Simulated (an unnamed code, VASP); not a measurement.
Cu: VASP and the unnamed code over several settings

```
Cu
1.0
     0.00000    1.84295    1.84295
     1.84295    0.00000    1.84295
     1.84295    1.84295    0.00000
Cu
1
Direct
  0.00000 0.00000 0.00000
```

Change from the starting cell: volume scaled by 1.06.

Single points on this cell with VASP 6.6.1 and the unnamed code. Each row is one pair of runs. Alike in all rows: spin: off; k mesh: 13 × 13 × 13; smearing: fermi-dirac, width 0.05 eV; VASP's potentials, cutoff: VASP PAW PBE potentials, release 64 (Cu), 520 eV.

```csv
level,"unnamed code's potentials, cutoff","gap on the k mesh at the Fermi level (eV), VASP","gap on the k mesh at the Fermi level (eV), the unnamed code","pressure (GPa), VASP","pressure (GPa), the unnamed code"
PBE,"unnamed-code PAW, 420 eV",none,none,-5.4,-5.9
PBE,"SSSP precision PAW, 1225 eV",none,none,-5.4,-5.9
PBE,"unnamed-code PAW polarizable, 420 eV",none,none,-5.4,-5.9
PBE,"SPMS NC, 952 eV",none,none,-5.4,-6.1
PBE,"PseudoDojo stringent (PBE files), 1415 eV",none,none,-5.4,-6.1
PBE,"unnamed-code PAW earlier set, 700 eV",none,none,-5.4,-5.9
PBE,"SSSP efficiency PAW, 1225 eV",none,none,-5.4,-5.9
PBE,"JTH PAW, 1350 eV",none,none,-5.4,-6.0
```

Pressure (GPa): the two programs differ by at most 0.77.

A gap of «none» marks a metal or a gap that the smearing closes.

Caveats: the pressure holds a Pulay correction of +0.6 GPa for the finite cutoff (unnamed code).

Wall times: PBE single point in the unnamed code (8 runs), 0.52 to 2.3 s each on 1 to 2 threads. They ran on various AMD EPYC, Arm Neoverse and Intel Xeon processors. The hosts were shared, so the times are rough. The unnamed code was a development build.
